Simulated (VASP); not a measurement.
# ZrSe3 (P2_1/m) in VASP: further runs

The runs below take ZrSe3 through relaxation of cell and atoms, with PBEsol, LDA, PBE+D3(BJ).

Program: VASP 6.6.1. These are calculated values, not measurements. Logs are shortened: lines on timing, memory, paths and dates and some standing lists are left out, and cuts for length are marked.

## Step 1: The structure

Symmetry: P2_1/m, No. 11, monoclinic system. The conventional cell has a = 5.411 Å, b = 3.749 Å, c = 9.444 Å, α = 90.00°, β = 97.48°, γ = 90.00°. Zr (site symmetry m) is surrounded by 8 Se at 2.72 to 2.87 Å. Se (site symmetry m) is surrounded by 4 Zr at 2.72 to 2.87 Å. Around Se (site symmetry m) lie 1 Se at 2.34 Å. Around Se (site symmetry m) lie 1 Se at 2.34 Å.

## Step 2: Relaxation of cell and atoms, PBEsol

Contents of INCAR:

```
SYSTEM = ZrSe3
ALGO     = Normal         ! electronic algorithm
EDIFF    = 1E-6           ! SCF threshold, eV
EDIFFG   = -0.01          ! ionic threshold
ENCUT    = 600            ! plane-wave cutoff, eV
GGA      = PS             ! functional
IBRION   = 2              ! ionic algorithm
ISIF     = 3              ! what is computed and relaxed
ISMEAR   = 0              ! smearing method
KPAR     = 4            
LASPH    = .True.         ! aspherical terms in the spheres
LCHARG   = .False.        ! write CHGCAR
LREAL    = .False.        ! projectors in reciprocal space
LWAVE    = .False.        ! write WAVECAR
NELM     = 80             ! most SCF steps
NSW      = 90             ! ionic steps
PREC     = Accurate       ! precision mode
SIGMA    = 0.03           ! smearing width, eV
```

Contents of KPOINTS:

```
k-points
0
Gamma
  6 8 4
  0 0 0
```

Contents of POSCAR:

```
ZrSe3
1.0
    5.4109000000      0.0000000000      0.0000000000
    0.0000000000      3.7488000000      0.0000000000
   -1.2294209091      0.0000000000      9.3636349901
Zr Se
2 6
Direct
    0.2850000000      0.2500000000      0.6560000000
    0.7150000000      0.7500000000      0.3440000000
    0.7620000000      0.2500000000      0.5540000000
    0.2380000000      0.7500000000      0.4460000000
    0.4560000000      0.2500000000      0.1740000000
    0.5440000000      0.7500000000      0.8260000000
    0.8880000000      0.2500000000      0.1690000000
    0.1120000000      0.7500000000      0.8310000000
```

Potentials or basis: VASP PAW PBE potentials, release 64 (Zr_sv, Se).

Run with:

```console
> cat potpaw_PBE.64/Zr_sv/POTCAR potpaw_PBE.64/Se/POTCAR > POTCAR
> mpirun -np 4 vasp_std > vasp.out
```

OUTCAR:

```text
SYSTEM = ZrSe3
   EDIFF = 1E-6
   EDIFFG = -0.01
   ENCUT = 600
   GGA = PS
   IBRION = 2
   ISIF = 3
   ISMEAR = 0
   LASPH = .True.
   LREAL = .False.
   NELM = 80
   NSW = 90
   PREC = Accurate

 ion  position               nearest neighbor table
   1  0.285  0.250  0.656-   4 2.72   4 2.72   6 2.73   6 2.73   8 2.74   8 2.74   3 2.87   3 2.87

   2  0.715  0.750  0.344-   3 2.72   3 2.72   5 2.73   5 2.73   7 2.74   7 2.74   4 2.87   4 2.87

   3  0.762  0.250  0.554-   2 2.72   2 2.72   1 2.87   1 2.87
   4  0.238  0.750  0.446-   1 2.72   1 2.72   2 2.87   2 2.87
   5  0.456  0.250  0.174-   7 2.34   2 2.73   2 2.73
   6  0.544  0.750  0.826-   8 2.34   1 2.73   1 2.73
   7  0.888  0.250  0.169-   5 2.34   2 2.74   2 2.74
   8  0.112  0.750  0.831-   6 2.34   1 2.74   1 2.74

  LATTYP: Found a simple monoclinic cell.
 ALAT       =     5.4109000000
 B/A-ratio  =     0.6928237447
 C/A-ratio  =     1.7453658356
 COS(beta)  =    -0.1301801047

  Lattice vectors:

 A1 = (   5.4109000000,   0.0000000000,   0.0000000000)
 A2 = (   0.0000000000,   3.7488000000,   0.0000000000)
 A3 = (  -1.2294209091,   0.0000000000,   9.3636349901)

Analysis of symmetry for initial positions (statically):
=====================================================================
 Subroutine PRICEL returns:
 Original cell was already a primitive cell.

 Routine SETGRP: Setting up the symmetry group for a
 simple monoclinic supercell.

 Subroutine GETGRP returns: Found  4 space group operations
 (whereof  2 operations were pure point group operations)
 out of a pool of  4 trial point group operations.

The static configuration has the point symmetry S_2 .
 The point group associated with its full space group is C_2h.

Analysis of symmetry for dynamics (positions and initial velocities):
=====================================================================
 Subroutine PRICEL returns:
 Original cell was already a primitive cell.

 Routine SETGRP: Setting up the symmetry group for a
 simple monoclinic supercell.

 Subroutine GETGRP returns: Found  4 space group operations
 (whereof  2 operations were pure point group operations)
 out of a pool of  4 trial point group operations.

The dynamic configuration has the point symmetry S_2 .
 The point group associated with its full space group is C_2h.

 Subroutine INISYM returns: Found  4 space group operations
 (whereof  2 operations are pure point group operations),
 and found     1 'primitive' translations

----------------------------------------------------------------------------------------

                                     Primitive cell

  volume of cell :     189.9355

  direct lattice vectors                    reciprocal lattice vectors
     5.410900000  0.000000000  0.000000000     0.184812138  0.000000000  0.024265353
     0.000000000  3.748800000  0.000000000     0.000000000  0.266752027  0.000000000
    -1.229420909  0.000000000  9.363634990     0.000000000  0.000000000  0.106796132

  length of vectors
     5.410900000  3.748800000  9.444000000     0.186398320  0.266752027  0.106796132

  position of ions in fractional coordinates (direct lattice)
     0.285000000  0.250000000  0.656000000
     0.715000000  0.750000000  0.344000000
     0.762000000  0.250000000  0.554000000
     0.238000000  0.750000000  0.446000000
     0.456000000  0.250000000  0.174000000
     0.544000000  0.750000000  0.826000000
     0.888000000  0.250000000  0.169000000
     0.112000000  0.750000000  0.831000000

  ion indices of the primitive-cell ions
   primitive index   ion index
                 1           1
                 2           2
                 3           3
                 4           4
                 5           5
                 6           6
                 7           7
                 8           8

----------------------------------------------------------------------------------------

 KPOINTS: k-points

Automatic generation of k-mesh.
 Grid dimensions read from file:
 generate k-points for:    6    8    4

 Generating k-lattice:

  Cartesian coordinates                     Fractional coordinates (reciprocal lattice)
     0.030802023  0.000000000  0.004044225     0.166666667  0.000000000 -0.000000000
     0.000000000  0.033344003  0.000000000     0.000000000  0.125000000  0.000000000
     0.000000000  0.000000000  0.026699033     0.000000000  0.000000000  0.250000000

  Length of vectors
     0.031066387  0.033344003  0.026699033

  Shift w.r.t. Gamma in fractional coordinates (k-lattice)
     0.000000000  0.000000000  0.000000000

 Subroutine IBZKPT returns following result:
 ===========================================

 Found     70 irreducible k-points:

 Following reciprocal coordinates:
            Coordinates               Weight
  0.000000  0.000000  0.000000      1.000000
  0.166667  0.000000  0.000000      2.000000
  0.333333  0.000000  0.000000      2.000000
  0.500000  0.000000 -0.000000      1.000000
  0.000000  0.125000  0.000000      2.000000
  0.166667  0.125000  0.000000      4.000000
[... 16 lines left out ...]
  0.333333  0.000000  0.250000      2.000000
  0.500000  0.000000  0.250000      2.000000
 [... further k-points ...]
   k-points           NKPTS =     70   k-points in BZ     NKDIM =     70   number of bands    NBANDS=     36
   number of dos      NEDOS =    301   number of ions     NIONS =      8
   total plane-waves  NPLWV = 115200
   dimension x,y,z NGX =    48 NGY =   30 NGZ =   80
   dimension x,y,z NGXF=    96 NGYF=   60 NGZF=  160
   ions per type =               2   6
   NGX,Y,Z   is equivalent  to a cutoff of  14.75, 13.30, 14.08 a.u.
   NGXF,Y,Z  is equivalent  to a cutoff of  29.50, 26.61, 28.17 a.u.
 SYSTEM =  ZrSe3
   PREC   = accura    normal or accurate (medium, high low for compatibility)
   ISTART =      0    job   : 0-new  1-cont  2-samecut
   ICHARG =      2    charge: 1-file 2-atom 10-const
   ISPIN  =      1    spin polarized calculation?
   LNONCOLLINEAR =      F non collinear calculations
   LSORBIT =      F    spin-orbit coupling
   LASPH  =      T    aspherical Exc in radial PAW
   ENCUT  =  600.0 eV  44.10 Ry    6.64 a.u.  10.81  7.49 18.86*2*pi/ulx,y,z
   NELM   =     80;   NELMIN=  2; NELMDL= -5     # of ELM steps
   EDIFF  = 0.1E-05   stopping-criterion for ELM
   LREAL  =      F    real-space projection
   EDIFFG = -.1E-01   stopping-criterion for IOM
   NSW    =     90    number of steps for IOM
   IBRION =      2    ionic relax: 0-MD 1-quasi-New 2-CG
   NFREE  =      1    steps in history (QN), initial steepest desc. (CG)
   ISIF   =      3    stress and relaxation
   ISYM   =      2    0-nonsym 1-usesym 2-fastsym
   POTIM  = 0.5000    time-step for ionic-motion
   TEBEG  =    0.0;   TEEND  =   0.0 temperature during run
   PSTRESS=    0.0 pullay stress
   NELECT =      60.0000    total number of electrons
   NUPDOWN=      -1.0000    fix difference up-down
   EMIN   =  10.00;   EMAX   =-10.00  energy-range for DOS
   EFERMI =   0.00;   METHOD = LEGACY
   ISMEAR =     0;   SIGMA  =   0.03  broadening in eV -4-tet -1-fermi 0-gaus
   EFERMI_NEDOS =   21; number of points for ismear=-14 and -15
   IALGO  =     38    algorithm
   IMIX   =      4    mixing-type and parameters
     AMIX     =   0.40;   BMIX     =  1.00
     AMIX_MAG =   1.60;   BMIX_MAG =  1.00
  volume/ion in A,a.u.               =      23.74       160.22
  Fermi-wavevector in a.u.,A,eV,Ry     =   1.114953  2.106955 16.913672  1.243120
  Thomas-Fermi vector in A             =   2.251553
   LORBIT       =      0    0 simple, 1 ext, 2 COOP (PROOUT), +10 PAW based schemes
   GGA     = PS    functional components
   LHFCALC =     F    Hartree Fock is set to
   AEXX    =    0.0000 exact exchange contribution
   IVDW    =     0    specifies the selected vdW correction
   LEPSILON=     F    determine dielectric tensor
   LRPA    =     F    only Hartree local field effects (RPA)
 conjugate gradient relaxation of ions
 non-spin polarized calculation
 Gauss-broadening in eV      SIGMA  =   0.03
  energy-cutoff  :      600.00
  volume of cell :      189.94
 maximum number of plane-waves:      6376
 NGX is ok and might be reduce to    48
   NGX = 21   NGY = 15   NGZ = 37

--------------------------------------- Ionic step        1  -------------------------------------------

 number of electron      59.9999995 magnetization

 Free energy of the ion-electron system (eV)
  ---------------------------------------------------
  ext. energy  EPLUGINS =         0.00000000
  ---------------------------------------------------
  free energy    TOTEN  =       -49.95963092 eV

  energy without entropy =      -49.95963092  energy(sigma->0) =      -49.95963092

------------------------ aborting loop because EDIFF is reached ----------------------------------------

  FORCE on cell =-STRESS in cart. coord.  units (eV):
  Direction    XX          YY          ZZ          XY          YZ          ZX
  --------------------------------------------------------------------------------------
  -------------------------------------------------------------------------------------
  Total        0.0020510     -0.8862050      0.0878742      0.0000000      0.0000000     -0.0348306
  in kB        0.0173009     -7.4754704      0.7412521      0.0000000      0.0000000     -0.2938091
  external PRESSURE =      -2.2389725 kB  Pullay stress =       0.0000000 kB
[... 71 lines left out ...]
--------------------------------------- Ionic step        3  -------------------------------------------

 number of electron      59.9999998 magnetization

 E-fermi :   4.8248     XC(G=0):  -9.9822

 val. band max:        4.7790627133   @ k =   0.0000   0.0000   0.0000
 cond. band min:       4.8774621215   @ k =   0.5000   0.1250  -0.0000
 fundamental gap:      0.0983994082
 Fermi energy:         4.8247668970

 k-point     1 :       0.0000    0.0000    0.0000
  band No.  band energies     occupation
      1     -44.2365      2.00000
      2     -44.2348      2.00000
      3     -22.4030      2.00000
      4     -22.3742      2.00000
      5     -22.2930      2.00000
      6     -22.2866      2.00000
[... 962 lines left out ...]
  FREE ENERGIE OF THE ION-ELECTRON SYSTEM (eV)
  ---------------------------------------------------
  free  energy   TOTEN  =       -49.9766800207 eV

  energy  without entropy=      -49.9766588728  energy(sigma->0) =      -49.97666945

[... ionic steps 4 to 9 ...]

--------------------------------------- Ionic step       10  -------------------------------------------

 number of electron      59.9999996 magnetization

------------------------ aborting loop because EDIFF is reached ----------------------------------------
[... 79 lines left out ...]
--------------------------------------- Ionic step       12  -------------------------------------------

 number of electron      59.9999996 magnetization

 Free energy of the ion-electron system (eV)
  ---------------------------------------------------
  ext. energy  EPLUGINS =         0.00000000
  ---------------------------------------------------
  free energy    TOTEN  =       -49.98541548 eV

  energy without entropy =      -49.98491290  energy(sigma->0) =      -49.98516419

 E-fermi :   4.8976     XC(G=0): -10.0190

 val. band max:        4.8686926837   @ k =   0.1667   0.0000   0.0000
 cond. band min:       4.9013397431   @ k =   0.0000   0.0000   0.0000
 fundamental gap:      0.0326470594
 Fermi energy:         4.8976104458

 k-point     1 :       0.0000    0.0000    0.0000
  band No.  band energies     occupation
      1     -44.1392      2.00000
      2     -44.1374      2.00000
      3     -22.3104      2.00000
      4     -22.2803      2.00000
      5     -22.2019      2.00000
      6     -22.1954      2.00000
[... 962 lines left out ...]
  FREE ENERGIE OF THE ION-ELECTRON SYSTEM (eV)
  ---------------------------------------------------
  free  energy   TOTEN  =       -49.9854154760 eV

  energy  without entropy=      -49.9849129002  energy(sigma->0) =      -49.98516419

 reached required accuracy - stopping structural energy minimisation
```

Wall time 18 min (4 MPI ranks of Intel Xeon Platinum 8259CL at 2.50GHz (Skylake/Cascade Lake), shared host); peak memory 0.69 GiB.

Results:

```yaml
Free_energy: -49.9854 eV
Relaxed_volume: 23.41 Å³/atom
Relaxed_cell: a = 5.352 Å, b = 3.724 Å, c = 9.472 Å, α = 90.00°, β = 97.36°, γ = 90.00°
Space_group_after_relaxing_to_0.05_Å: P2_1/m (No. 11)
Energy_gained_by_relaxing: 3.2 meV/atom
Ionic_steps: 12
Pressure_after_relaxing: 0.0 GPa
Largest_force_after_relaxing: 0.006 eV/Å
Band_gap_on_the_k_mesh: none (metal or under the smearing width)
```

Forces on the atoms (eV/Å):
```
Zr  -0.003  0.000 -0.005
Zr   0.003  0.000  0.005
Se   0.001  0.000 -0.003
Se  -0.001  0.000  0.003
Se  -0.004  0.000  0.002
Se   0.004  0.000 -0.002
Se   0.004  0.000  0.002
Se  -0.004  0.000 -0.002
```

Step by step:
```
step  energy change (eV)  largest force (eV/Å)  pressure (GPa)  volume (Å³)
   1              0.0000                0.3244           -0.22       189.94
   2             -0.0163                0.1128           -0.44       189.02
   3             -0.0170                0.0983           -0.50       188.77
   4             -0.0229                0.1022            0.50       186.27
   5             -0.0237                0.0584            0.24       186.90
   6             -0.0251                0.0603           -0.05       187.29
   7             -0.0251                0.0522           -0.02       187.25
   8             -0.0254                0.0345           -0.03       187.21
   9             -0.0255                0.0327           -0.03       187.17
  10             -0.0257                0.0125            0.08       187.04
  11             -0.0257                0.0133            0.08       187.04
  12             -0.0258                0.0060            0.01       187.25
```

Final structure:
```
Zr Se
1.0
     5.35171    0.00000    0.00073
     0.00000    3.72445    0.00000
    -1.21465    0.00000    9.39397
Zr Se
2 6
Direct
  0.28564 0.25000 0.65725
  0.71436 0.75000 0.34275
  0.76291 0.25000 0.55524
  0.23709 0.75000 0.44476
  0.45035 0.25000 0.17488
  0.54965 0.75000 0.82512
  0.89432 0.25000 0.16978
  0.10568 0.75000 0.83022
```

Caveat: the PAW data sets were made with another functional, which shifts forces and pressure a little; this functional lacks dispersion, which binds the layers, so the pressure and a relaxed spacing across them are unreliable.

## Step 3: Relaxation of cell and atoms, PBEsol

This run uses another cell than the first one, of 23.41 Å³/atom, 0.986 times its volume.

Changes to INCAR since step 2:

```diff
@@ -2,4 +2,4 @@
 ALGO     = Normal         ! electronic algorithm
-EDIFF    = 1E-6           ! SCF threshold, eV
-EDIFFG   = -0.01          ! ionic threshold
+EDIFF    = 1E-7           ! SCF threshold, eV
+EDIFFG   = -0.005         ! ionic threshold
 ENCUT    = 600            ! plane-wave cutoff, eV
```

KPOINTS is that of step 2.

Contents of POSCAR:

```
ZrSe3                                   
1.0
    5.3517146102      0.0000000000      0.0007289686
    0.0000000000      3.7244516277      0.0000000000
   -1.2146466863      0.0000000000      9.3939675884
  Zr              Se            
     2     6
Direct
     0.2856355469883609    0.2500000000000000    0.6572460849380443
     0.7143644530116391    0.7500000000000000    0.3427539150619558
     0.7629076560297603    0.2500000000000000    0.5552351176639817
     0.2370923439702395    0.7500000000000000    0.4447648823360184
     0.4503532516301996    0.2500000000000000    0.1748812150112923
     0.5496467483698004    0.7500000000000000    0.8251187849887076
     0.8943208961292949    0.2500000000000000    0.1697833250589897
     0.1056791038707050    0.7500000000000000    0.8302166749410103
```

Potentials or basis: VASP PAW PBE potentials, release 64 (Zr_sv, Se).

Run with:

```console
> cat potpaw_PBE.64/Zr_sv/POTCAR potpaw_PBE.64/Se/POTCAR > POTCAR
> mpirun -np 4 vasp_std > vasp.out
```

It took 8.1 min on 4 MPI ranks of Intel Xeon Platinum 8259CL at 2.50GHz (Skylake/Cascade Lake), shared host; peak memory 0.68 GiB.

Results (log left out):

```
Free energy                  : -49.9851 eV
Energy gained by relaxing    : 0.0 meV/atom
Ionic steps                  : 5
Pressure after relaxing      : 0.0 GPa
Largest force after relaxing : 0.005 eV/Å
Band gap on the k mesh       : none (metal or under the smearing width)
```

Forces in eV/Å, atoms in the order of the input:
```
Zr   0.001  0.000  0.000
Zr  -0.001  0.000  0.000
Se  -0.001  0.000  0.002
Se   0.001  0.000 -0.002
Se   0.000  0.000  0.005
Se   0.000  0.000 -0.005
Se   0.002  0.000  0.004
Se  -0.002  0.000 -0.004
```

Final structure:
```
CELL_PARAMETERS angstrom
5.35201 0.00000 0.00078
0.00000 3.72183 0.00000
-1.21463 0.00000 9.39991
ATOMIC_POSITIONS crystal
Zr 0.28557 0.25000 0.65719
Zr 0.71443 0.75000 0.34281
Se 0.76291 0.25000 0.55520
Se 0.23709 0.75000 0.44480
Se 0.45033 0.25000 0.17493
Se 0.54967 0.75000 0.82507
Se 0.89438 0.25000 0.16983
Se 0.10562 0.75000 0.83017
```

Levels at points of the mesh, in eV from the Fermi level:
| k point | band 27 | band 28 | band 29 | band 30 | band 31 | band 32 | band 33 | band 34 |
| --- | --- | --- | --- | --- | --- | --- | --- | --- |
| (0.00, 0.00, 0.00) | -0.81 | -0.70 | -0.27 | 0.01 | 0.56 | 0.92 | 2.66 | 2.81 |
| (0.50, 0.00, 0.00) | -1.19 | -0.84 | -0.46 | -0.39 | 0.08 | 0.34 | 1.05 | 1.17 |
| (0.00, 0.50, 0.00) | -1.76 | -1.76 | -1.32 | -1.32 | 2.28 | 2.28 | 2.82 | 2.82 |
| (0.50, 0.50, 0.00) | -1.95 | -1.95 | -1.52 | -1.52 | 0.19 | 0.19 | 2.36 | 2.36 |
| (0.00, 0.00, 0.50) | -0.80 | -0.71 | -0.31 | -0.08 | 0.35 | 1.13 | 2.67 | 2.79 |
| (0.50, 0.00, 0.50) | -1.63 | -1.12 | -0.53 | -0.51 | 0.04 | 0.21 | 1.07 | 1.20 |
| (0.00, 0.50, 0.50) | -1.99 | -1.99 | -1.31 | -1.31 | 2.31 | 2.31 | 2.82 | 2.82 |
| (0.50, 0.50, 0.50) | -1.78 | -1.78 | -1.58 | -1.58 | 0.19 | 0.19 | 2.45 | 2.45 |

Caveat: the PAW data sets were made with another functional, which shifts forces and pressure a little; this functional lacks dispersion, which binds the layers, so the pressure and a relaxed spacing across them are unreliable.

(Continued in part 2 of 2.)
